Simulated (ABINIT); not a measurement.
# TiPt (P1) in ABINIT: convergence with k mesh

Aim: find how far k mesh must go before the results for TiPt settle, at RPBE. This setting moves, with any that are tied to it; all else stays.

All numbers are computed with ABINIT 10.8.3 (patched build); they aren't measurements. Logs are shortened: lines on timing, memory, paths and dates and some standing lists are left out, and cuts for length are marked. The log counts tension as positive stress, the text compression.

### Step 1. The cell of the first run

The typed cell holds 2 atoms: a = 3.192 Å, b = 3.192 Å, c = 3.192 Å, α = 90.00°, β = 90.00°, γ = 90.00°.

The cell isn't the ideal one: atoms moved at random, drawn with an rms of 0.05 Å.

### Step 2. With k mesh 1 × 1 × 1

run.abi

```
# Pseudopotentials
pp_dirpath "./"
pseudos "Pt.upf, Ti.upf"

# Structure
acell 3*1.0
rprim
     6.0320057898     0.0000000000     0.0000000000
     0.0000000000     6.0320057898     0.0000000000
     0.0000000000     0.0000000000     6.0320057898
ntypat 2
znucl 78 22
natom 2
typat 1 2
xred
    -0.0033480000     0.0131920000    -0.0032330000
     0.4875420000     0.5108900000     0.4862820000
chkprim 0
chksymtnons 0
tolsym 1.0e-6

# Plane-wave basis
ecut 1142.878222 eV

# k points
kptopt 1
ngkpt 1 1 1
nshiftk 1
shiftk 0.0 0.0 0.0

# Exchange and correlation
ixc 15

# Bands and occupations
nband 19
occopt 7
tsmear 0.00367493

# SCF cycle
nstep 100
tolvrs 1.0e-10

# Output
iomode 3
prtwf 0
prtden 0
prteig 0
prtebands 0
```

Potentials or basis: PseudoDojo NC SR PBE v0.4 stringent.

The run is started by

```
$ abinit run.abi > log 2>&1
```

Run time: 4.2 s. Hardware: 1 thread of Arm Neoverse V1, shared host; peak memory 0.06 GiB.

Results (log left out):

* Free energy: -5177.1077 eV
* Pressure: -20.8 GPa
* Largest force: 0.034 eV/Å
* Valence electrons inside the program's atomic spheres: Pt 14.70; Ti 9.70

### Step 3. With k mesh 2 × 2 × 2

run.abi: that of step 2 with these lines changed.

```diff
@@ -26,3 +26,3 @@
 kptopt 1
-ngkpt 1 1 1
+ngkpt 2 2 2
 nshiftk 1
```

Potentials or basis: PseudoDojo NC SR PBE v0.4 stringent.

The run is started by

```
$ abinit run.abi > log 2>&1
```

Wall time 17 s (1 thread of Arm Neoverse V1, shared host); peak memory 0.07 GiB.

It converged, with:

* Free energy: -5169.9898 eV
* Pressure: 13.9 GPa
* Largest force: 0.220 eV/Å
* Band gap on the k mesh: none (metal or under the smearing width)
* Valence electrons inside the program's atomic spheres: Pt 14.68; Ti 9.49

### Step 4. With k mesh 3 × 3 × 3

run.abi: that of step 3 with these lines changed.

```diff
@@ -26,3 +26,3 @@
 kptopt 1
-ngkpt 2 2 2
+ngkpt 3 3 3
 nshiftk 1
```

The run is started by

```
$ abinit run.abi > log 2>&1
```

Wall time 45 s (1 thread of Arm Neoverse V1, shared host); peak memory 0.07 GiB.

It converged, with:

```yaml
Free_energy: -5171.6215 eV
Pressure: -0.4 GPa
Largest_force: 0.152 eV/Å
Band_gap_on_the_k_mesh: none (metal or under the smearing width)
Valence_electrons_inside_the_program's_atomic_spheres: Pt 14.50; Ti 9.50
```

### Step 5. With k mesh 4 × 4 × 4

run.abi: that of step 4 with these lines changed.

```diff
@@ -26,3 +26,3 @@
 kptopt 1
-ngkpt 3 3 3
+ngkpt 4 4 4
 nshiftk 1
```

The run is started by

```
$ abinit run.abi > log 2>&1
```

It took 2.8 min on 1 thread of Arm Neoverse V1, shared host; peak memory 0.09 GiB.

Results (log left out):

| Property | Result |
| --- | --- |
| Free energy | -5171.7189 eV |
| Pressure | 1.6 GPa |
| Largest force | 0.022 eV/Å |
| Band gap on the k mesh | none (metal or under the smearing width) |
| Valence electrons inside the program's atomic spheres | Pt 14.51; Ti 9.43 |

### Step 6. With k mesh 5 × 5 × 5

run.abi: that of step 5 with these lines changed.

```diff
@@ -26,3 +26,3 @@
 kptopt 1
-ngkpt 4 4 4
+ngkpt 5 5 5
 nshiftk 1
```

Potentials or basis: PseudoDojo NC SR PBE v0.4 stringent.

The run is started by

```
$ abinit run.abi > log 2>&1
```

Run time: 3.5 min. Hardware: 1 thread of Arm Neoverse V1, shared host; peak memory 0.11 GiB.

The run converged. Its results:

| Item | Value |
| --- | --- |
| Free energy | -5171.5522 eV |
| Pressure | 2.8 GPa |
| Largest force | 0.115 eV/Å |
| Band gap on the k mesh | none (metal or under the smearing width) |
| Valence electrons inside the program's atomic spheres | Pt 14.52; Ti 9.44 |

### Step 7. With k mesh 6 × 6 × 6

run.abi: that of step 6 with these lines changed.

```diff
@@ -26,3 +26,3 @@
 kptopt 1
-ngkpt 5 5 5
+ngkpt 6 6 6
 nshiftk 1
```

The run is started by

```
$ abinit run.abi > log 2>&1
```

Run time: 5.9 min. Hardware: 1 thread of Arm Neoverse V1, shared host; peak memory 0.15 GiB.

It converged, with:

```
Free energy                                           : -5171.6683 eV
Pressure                                              : 0.9 GPa
Largest force                                         : 0.142 eV/Å
Band gap on the k mesh                                : none (metal or under the smearing width)
Valence electrons inside the program's atomic spheres : Pt 14.51; Ti 9.44
```

### Step 8. With k mesh 8 × 8 × 8

run.abi: that of step 7 with these lines changed.

```diff
@@ -26,3 +26,3 @@
 kptopt 1
-ngkpt 6 6 6
+ngkpt 8 8 8
 nshiftk 1
```

Potentials or basis: PseudoDojo NC SR PBE v0.4 stringent.

The run is started by

```
$ abinit run.abi > log 2>&1
```

run.abo:

```text
.Version 10.8.3 of ABINIT
 Symmetries : space group P1 (#  1); Bravais aP (primitive triclinic)
================================================================================
 Values of the parameters that define the memory need of the present run
     intxc =       0    ionmov =       0      iscf =       7    lmnmax =       8
     lnmax =       8     mgfft =      36  mpssoang =       4    mqgrid =    3001
     natom =       2  nloc_mem =       1    nspden =       1   nspinor =       1
    nsppol =       1      nsym =       1    n1xccc =    2501    ntypat =       2
    occopt =       7   xclevel =       2
       mpw =        2884          nfft =       46656          nkpt =         260
================================================================================
================================================================================

--------------------------------------------------------------------------------
------------- Echo of variables that govern the present computation ------------
--------------------------------------------------------------------------------
 -outvars: echo values of preprocessed input variables --------
            acell      1.0000000000E+00  1.0000000000E+00  1.0000000000E+00 Bohr
              amu      1.95080000E+02  4.78800000E+01
          chkprim           0
      chksymtnons           0
             ecut      4.20000000E+01 Hartree
                       outvar_i_n : Printing only first  50 k-points.
              ixc          15
                       outvar_i_n : Printing only first  50 k-points.
         kptrlatt        8    0    0      0    8    0      0    0    8
          kptrlen      4.82560463E+01
            natom           2
            nband          19
            ngfft          36      36      36
             nkpt         260
            nstep         100
             nsym           1
           ntypat           2
                       prtocc : prtvol=0, do not print more k-points.
           occopt           7
           prtden           0
        prtebands           0
           prteig           0
            prtwf           0
            rprim      6.0320057898E+00  0.0000000000E+00  0.0000000000E+00
                       0.0000000000E+00  6.0320057898E+00  0.0000000000E+00
                       0.0000000000E+00  0.0000000000E+00  6.0320057898E+00
          spgroup           1
           tolsym      1.00000000E-06
           tolvrs      1.00000000E-10
           tsmear      3.67493000E-03 Hartree
            typat      1  2
                       outvars : Printing only first  50 k-points.
           xangst     -1.0686815993E-02  4.2108863971E-02 -1.0319735993E-02
                       1.5562340629E+00  1.6307608789E+00  1.5522121429E+00
            xcart     -2.0195155384E-02  7.9574220379E-02 -1.9501474718E-02
                       2.9408561668E+00  3.0816914380E+00  2.9332558395E+00
             xred     -3.3480000000E-03  1.3192000000E-02 -3.2330000000E-03
                       4.8754200000E-01  5.1089000000E-01  4.8628200000E-01
            znucl       78.00000   22.00000

================================================================================

 chkinp: Checking input parameters for consistency.

[... 100 lines left out ...]
 ------------------------------------------------
 Atom  Sphere_radius  Integrated_density
    1        2.00000         14.50945519
    2        2.00000          9.43967203
================================================================================

 ----iterations are completed or convergence reached----

 Mean square residual over all n,k,spin=   33.692E-07; max=  21.750E-04
 reduced coordinates (array xred) for    2 atoms
      -0.003348000000      0.013192000000     -0.003233000000
       0.487542000000      0.510890000000      0.486282000000
 rms dE/dt=  8.1150E-03; max dE/dt=  1.0466E-02; dE/dt below (all hartree)
    1       0.009095431833      0.002298773956      0.010466202663
    2      -0.009095874988     -0.002298253574     -0.010466671497

 cartesian coordinates (angstrom) at end:
    1     -0.01068681599274     0.04210886397139    -0.01031973599299
    2      1.55623406294282     1.63076087889220     1.55221214294556

 cartesian forces (hartree/bohr) at end:
    1     -0.00150789865385    -0.00038105297722    -0.00173515037032
    2      0.00150789865385     0.00038105297722     0.00173515037032
 frms,max,avg= 1.3453260E-03 1.7351504E-03   3.673E-08 -4.314E-08  3.886E-08 h/b

 cartesian forces (eV/Angstrom) at end:
    1     -0.07753926637842    -0.01959453191974    -0.08922501948461
    2      0.07753926637842     0.01959453191974     0.08922501948461
 frms,max,avg= 6.9179447E-02 8.9225019E-02   1.889E-06 -2.218E-06  1.998E-06 e/A
 length scales=  1.000000000000  1.000000000000  1.000000000000 bohr
              =  0.529177210544  0.529177210544  0.529177210544 angstroms
 Fermi (or HOMO) energy (hartree) =   0.49355   Average Vxc (hartree)=  -0.47212
 Eigenvalues (hartree) for nkpt= 260  k points:
 kpt#   1, nband= 19, wtk=  0.00195, kpt=  0.0000  0.0000  0.0000 (reduced coord)
  -3.14199   -1.62693   -1.45584   -1.45582   -1.45579   -0.75043   -0.75042   -0.75041
   0.17799    0.29008    0.29020    0.38514    0.38543    0.38544    0.51698    0.51727
   0.57372    0.57374    0.57406
      occupation numbers for kpt#   1
   2.00000    2.00000    2.00000    2.00000    2.00000    2.00000    2.00000    2.00000
   2.00000    2.00000    2.00000    2.00000    2.00000    2.00000    0.00000    0.00000
   0.00000    0.00000    0.00000
 prteigrs : prtvol=0 or 1, do not print more k-points.

--- !EnergyTerms
iteration_state     : {dtset: 1, }
comment             : Components of total free energy in Hartree
kinetic             :  6.06478851170100E+01
hartree             :  3.34486825740281E+01
xc                  : -3.25519234920027E+01
Ewald energy        : -1.38769112295382E+02
psp_core            :  5.63455990581248E+00
local_psp           : -1.27095603690781E+02
non_local_psp       :  8.63151724632631E+00
internal            : -1.90053994634989E+02
'-kT*entropy'       : -6.30559301737088E-04
total_energy        : -1.90054625194291E+02
total_energy_eV     : -5.17164981399699E+03
band_energy         : -1.77044579973360E+01
...

 Cartesian components of stress tensor (hartree/bohr^3)
  sigma(1 1)= -5.15883754E-05  sigma(3 2)= -3.81093521E-07
  sigma(2 2)= -5.19537987E-05  sigma(3 1)= -1.50820686E-06
  sigma(3 3)= -5.14640651E-05  sigma(2 1)= -3.30215138E-07

-Cartesian components of stress tensor (GPa)         [Pressure=  1.5201E+00 GPa]
- sigma(1 1)= -1.51778241E+00  sigma(3 2)= -1.12121585E-02
- sigma(2 2)= -1.52853353E+00  sigma(3 1)= -4.43729777E-02
- sigma(3 3)= -1.51412507E+00  sigma(2 1)= -9.71526477E-03

== END DATASET(S) ==============================================================
================================================================================

 -outvars: echo values of variables after computation  --------
            acell      1.0000000000E+00  1.0000000000E+00  1.0000000000E+00 Bohr
           etotal     -1.9005462519E+02
            fcart     -1.5078986539E-03 -3.8105297722E-04 -1.7351503703E-03
                       1.5078986539E-03  3.8105297722E-04  1.7351503703E-03
            rprim      6.0320057898E+00  0.0000000000E+00  0.0000000000E+00
                       0.0000000000E+00  6.0320057898E+00  0.0000000000E+00
                       0.0000000000E+00  0.0000000000E+00  6.0320057898E+00
           strten     -5.1588375390E-05 -5.1953798675E-05 -5.1464065076E-05
                      -3.8109352141E-07 -1.5082068562E-06 -3.3021513772E-07
           xangst     -1.0686815993E-02  4.2108863971E-02 -1.0319735993E-02
                       1.5562340629E+00  1.6307608789E+00  1.5522121429E+00
             xred     -3.3480000000E-03  1.3192000000E-02 -3.2330000000E-03
                       4.8754200000E-01  5.1089000000E-01  4.8628200000E-01
 Calculation completed.
```

Wall time 12 min (1 thread of Arm Neoverse V1, shared host); peak memory 0.28 GiB.

What came out:

* Free energy: -5171.6498 eV
* Pressure: 1.5 GPa
* Largest force: 0.120 eV/Å
* Band gap on the k mesh: none (metal or under the smearing width)
* Valence electrons inside the program's atomic spheres: Pt 14.51; Ti 9.44

### Step 9. Summary

| k mesh | energy less the tightest run, at zero smearing (meV/atom) | pressure (GPa) | largest force (eV/Å) | SCF cycles | CPU time (s) | peak memory (GiB) |
| --- | --- | --- | --- | --- | --- | --- |
| 1 × 1 × 1 | -2705.03 | -20.78 | 0.034 | 20 | 4.2 | 0.06 |
| 2 × 2 × 2 | 831.62 | 13.86 | 0.220 | 21 | 17 | 0.07 |
| 3 × 3 × 3 | 21.51 | -0.41 | 0.152 | 19 | 45 | 0.07 |
| 4 × 4 × 4 | -30.22 | 1.57 | 0.022 | 32 | 170 | 0.09 |
| 5 × 5 × 5 | 52.67 | 2.81 | 0.115 | 20 | 210 | 0.11 |
| 6 × 6 × 6 | -8.34 | 0.91 | 0.142 | 20 | 360 | 0.15 |
| 8 × 8 × 8 | 0.00 | 1.52 | 0.120 | 17 | 730 | 0.28 |

Not settled before the last step: the energy (to 1 meV/atom), the pressure (to 0.1 GPa), the largest force (to 0.005 eV/Å). Meshes of other sizes hit other points, so gaps and Fermi surfaces needn't settle smoothly. The tightest run that finished is the yardstick and may itself not be fully converged.

Caveats: the potentials were made for another functional, which shifts forces and pressure.
